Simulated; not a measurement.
Runs of the program on TaC. The structure is cubic, space group Fm-3m (No. 225). Conventional cell: a = 4.446 Å, b = 4.446 Å, c = 4.446 Å, α = 90.00°, β = 90.00°, γ = 90.00°. Ta (site symmetry m-3m) is surrounded by 6 C at 2.22 Å. C (site symmetry m-3m) is surrounded by 6 Ta at 2.22 Å.

| screening (1/Å) | gap on the mesh (eV) | pressure (GPa) |
| --- | --- | --- |
| 0.1 | none | 0.2 |
| 0.3 | none | (b) |
| 0.4 | none | (a) |
| 0.2 | none | 0.5 |
| 0.6 | none | 3.0 |
| 0.15 | none | 0.3 |

Alike in all rows: task single point; level HSE06 form with a typed share of exact exchange; potentials or basis built-in PAW; no spin polarisation; cell as given; k mesh 5 × 5 × 5; cutoff (eV) 420; smearing fermi-dirac 0.05 eV; the mesh is coarse, so values aren't converged.

Task: Fill in the values left out.

Result: (a) 1.7; (b) 1.1.

Caveats: all runs use coarse meshes; the PAW data sets come from PBE, with cores solved anew for the run's functional, which leaves a small shift of forces and pressure; the thresholds are loose for stress.

A k mesh can miss the band edges, and the runs leave out spin-orbit coupling on Ta.

A gap of «none» marks a metal or a gap under the smearing width.

Time and hardware: 6 timed runs behind this (inputs of 2 atoms) took 7.7 to 7.8 s of wall time each (median 7.7 s), on 2 threads of Arm Neoverse V1. Launch command: `dft run input.yaml --threads 2 --pin off --max-ram 5632MiB --backend cpu --events-out ev --progress --plain --runs-dir out`. The hosts were shared, so the times are rough. The program was a development build.
